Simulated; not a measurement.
# Equation of state of ScS from a dense series

```
CELL_PARAMETERS angstrom
0.00000 2.58300 2.58300
2.58300 0.00000 2.58300
2.58300 2.58300 0.00000
ATOMIC_POSITIONS crystal
Sc 0.50000 0.50000 0.50000
S 0.00000 0.00000 0.00000
```

Atoms are numbered in the order listed.

The geometry is COD entry 1539525, unchecked; take it as a test cell.

Spin polarisation is left out, and whether a magnetic state lies lower isn't shown here.

Level of theory: DFT, LDA, all-electron LAPW, scalar-relativistic.

Sampling and basis: a Γ-centred 10×10×10 k mesh, Fermi–Dirac smearing of 0.02 eV, basis error target 0.25 meV/atom, no spin polarisation.

The cell is scaled evenly. Fractional coordinates are held (clamped ions).

```tsv
V (Å³/atom)	P (GPa)
16.199	2.75
16.544	0.13
16.889	-2.23
17.061	-3.31
17.233	-4.33
17.406	-5.31
17.578	-6.22
18.267	-9.43
```

Fit a third-order Birch–Murnaghan curve to the pressures.

P = (3B0/2)(y^(7/2) − y^(5/2))[1 + (3/4)(B0′ − 4)(y − 1)] with y = (V0/V)^(2/3) fits within 0.01 GPa for V0 = 16.562 Å³/atom, B0 = 118.7 GPa and B0′ = 4.30.

Predict the pressure at the withheld volume, 17.923 Å³/atom.

There y = 0.9487, so the fit gives -7.91 GPa; the run gave -7.92 GPa.

Run times: 8 timed runs behind this (inputs of 2 atoms) took 10 to 19 s of wall time each (median 11 s), on one thread of Arm Neoverse V2. Launch command: `dft run input.yaml --threads 1 --pin off --max-ram 3072MiB --backend cpu --events-out ev --progress --plain --runs-dir out`. The hosts were shared, and the program was a development build.
